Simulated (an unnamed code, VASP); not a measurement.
This is a calculation of GaP for the unnamed code.

Contents of input.yaml:

```yaml
crystal:
  lattice:
    - [0.0, 2.72525, 2.72525]
    - [2.72525, 0.0, 2.72525]
    - [2.72525, 2.72525, 0.0]
  atoms:
    - { symbol: Ga, position: [0.0, 0.0, 0.0] }
    - { symbol: P, position: [0.75, 0.75, 0.75] }
hamiltonian:
  xc:
    exchange: hjs_pbesol
    correlation: pbesol
    exx: { coeff: 0.25, omega: 0.207 }
  pseudopotentials: { kind: paw }
kpoints:
  mp_grid: { grid: [4, 4, 4] }
scf:
  occupations: { method: fermi_dirac, width: 0.05 }
output:
  forces: true
  stress: true
relax:
  f_tol: 0.01
  max_steps: 40
  cell: { stress_tol: 0.05 }
```

Potentials or basis: unnamed-code PAW.

Run with:

```sh
$ dft run input.yaml --threads 2 --pin off --max-ram 5632MiB --backend cpu --events-out ev --progress --plain --runs-dir out
```

Problem. Set up the same calculation for VASP 6.6.1. Potentials there: VASP PAW PBE potentials, release 64 (Ga_d, P).

Solution. As run (the cutoff follows the program's own potentials):

File POSCAR:

```
GaP
1.0
    0.0000000000      2.7252500000      2.7252500000
    2.7252500000      0.0000000000      2.7252500000
    2.7252500000      2.7252500000      0.0000000000
Ga P
1 1
Direct
    0.0000000000      0.0000000000      0.0000000000
    0.7500000000      0.7500000000      0.7500000000
```

Contents of INCAR.step1:

```
  ALGO = Normal
  EDIFF = 1E-5
  ENCUT = 600
  GGA = PE
  ISMEAR = -1
  LASPH = T
  LCHARG = F
  LREAL = F
  LWAVE = T
  NELM = 100
  PREC = Accurate
  SIGMA = 0.05
```

INCAR.step2

```
  ALGO = Normal
  EDIFF = 1E-7
  EDIFFG = -0.01
  ENCUT = 600
  GGA = PS
  HFSCREEN = 0.2
  IBRION = 2
  ISIF = 3
  ISMEAR = -1
  ISTART = 1
  LASPH = T
  LCHARG = F
  LHFCALC = T
  LREAL = F
  LWAVE = F
  NELM = 100
  NSW = 40
  PREC = Accurate
  PRECFOCK = Fast
  SIGMA = 0.05
```

File KPOINTS:

```
k-points
0
Gamma
  4 4 4
```

Potentials or basis: VASP PAW PBE potentials, release 64 (Ga_d, P).

Run with:

```sh
$ cat potpaw_PBE.64/Ga_d/POTCAR potpaw_PBE.64/P/POTCAR > POTCAR
$ cp INCAR.step1 INCAR
$ mpirun -np 1 vasp_std > vasp.out
$ cp INCAR.step2 INCAR
$ mpirun -np 1 vasp_std > vasp.out
```

Both were run:

|  | VASP | unnamed code | unnamed code less VASP |
| --- | --- | --- | --- |
| gap on the k mesh at the Fermi level, each at its own relaxed structure (eV) | 2.19 | 2.17 | -0.017 |
| relaxed volume (Å³/atom) | 19.96 | 20.01 | +0.048 |
| relaxed cell length with the largest relative difference (Å) | 3.836 | 3.840 | +0.0031 |
| energy change over the relaxation (meV/atom) | -1 | -1 | +0.3 |

Caveats: the k mesh is coarse (spacing up to 0.50 Å⁻¹), so the values aren't converged, least of all with exact exchange; the PAW data sets were made with another functional, which shifts forces and pressure a little (VASP); the plane-wave basis is chosen anew once the cell has moved, so the energies of steps on either side of that aren't comparable (unnamed code); the PAW data sets come from PBE, with cores solved anew for the run's functional, which leaves a small shift of forces and pressure (unnamed code). A k mesh can miss the band edges.

Cost of the runs:

- unnamed code: 77 s of wall time on 2 threads of an Intel Xeon at 2.5 GHz (Skylake/Cascade Lake), started by `dft run input.yaml --threads 2 --pin off --max-ram 5632MiB --backend cpu --events-out ev --progress --plain --runs-dir out`.

Each time is that of a single run on a host shared with other jobs, which can slow it. The unnamed code's time covers its whole relaxation, of 4 steps. The unnamed code was a development build. These times show the scale of the cost.
